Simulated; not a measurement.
Predict the output of the script below (the Python package of the program (0.2.0)).

`elastic.py`:
```python
"""Elastic constants of ZrN."""

import dft as az
import numpy as np


def main() -> None:
    system = (
        az.Lattice.of((3.187246, 0.0, 0.0), (-1.593623, 2.760236, 0.0), (0.0, 0.0, 5.490171))
        .atom("Zr", (1 / 3, 2 / 3, 0.25))
        .atom("Zr", (2 / 3, 1 / 3, 0.75))
        .atom("N", (0.0, 0.0, 0.0))
        .atom("N", (0.0, 0.0, 0.5))
    )

    calc = (
        system.calculation()
        .functional("pbesol")
        .basis(18 * az.Ha)
        .occupations("cold", width=0.1)
        .scf(tolerance=1e-10)
        .kpoints(16, 16, 8)  # sampling of the Brillouin zone
    )
    out = calc.elastic("clamped-ion").run()
    elastic = out.elastic

    C = np.asarray(elastic.c_gpa)
    for i in range(6):
        for j in range(i, 6):
            if abs(C[i, j]) > 0.05:
                print(f"C{i + 1}{j + 1} = {C[i, j]:.1f} GPa")
    print("smallest eigenvalue of C:", round(elastic.stability.min_eigenvalue_gpa, 1), "GPa; tensor positive definite:", elastic.stability.min_eigenvalue_gpa > 0)
    # averaged moduli need a positive definite tensor
    if elastic.stability.min_eigenvalue_gpa > 0:
        m = elastic.moduli
        anisotropy = 5 * m.g_voigt_gpa / m.g_reuss_gpa + m.k_voigt_gpa / m.k_reuss_gpa - 6
        print(f"Voigt K {m.k_voigt_gpa:.1f} G {m.g_voigt_gpa:.1f}; Reuss K {m.k_reuss_gpa:.1f} G {m.g_reuss_gpa:.1f}; universal anisotropy index {anisotropy:.3f}")


if __name__ == "__main__":
    main()
```

```console
$ python elastic.py
C11 = 469.3 GPa
C12 = 129.8 GPa
C13 = 109.9 GPa
C22 = 469.3 GPa
C23 = 109.9 GPa
C33 = 506.9 GPa
C44 = 107.5 GPa
C55 = 107.5 GPa
C66 = 169.8 GPa
smallest eigenvalue of C: 107.5 GPa; tensor positive definite: True
Voigt K 238.0 G 150.1; Reuss K 238.0 G 140.9; universal anisotropy index 0.327
```

Caveats:
- No spin polarisation was allowed.
- The cell isn't relaxed first, so the values belong to this volume.
- A positive definite tensor excludes instabilities under uniform strain alone; phonons elsewhere in the zone can still be imaginary.
- The cell stands under an uneven stress, so these stress-strain coefficients aren't symmetric, and eigenvalues smaller than that stress decide nothing.
- These are clamped-ion constants: where atoms have free coordinates under strain, the relaxed-ion ones can be far smaller or negative, so this tensor doesn't settle whether the crystal is stable.
- At these settings the cell as given stands under about -6 GPa, so it isn't at this functional's equilibrium volume.
- The structure comes from a database of computed cells and needn't be a stable or known phase.
- Shear constants of a metal converge slowly with the k-point mesh and can be wrong in sign on a coarse one; the constants belong to the cell that was strained.
- Hardware and time: 3.1 min on 1 thread of Arm Neoverse V2 (shared host), peak memory 0.89 GiB.

(A comment or docstring line of the script was reworded after the run, the code is as it ran.)
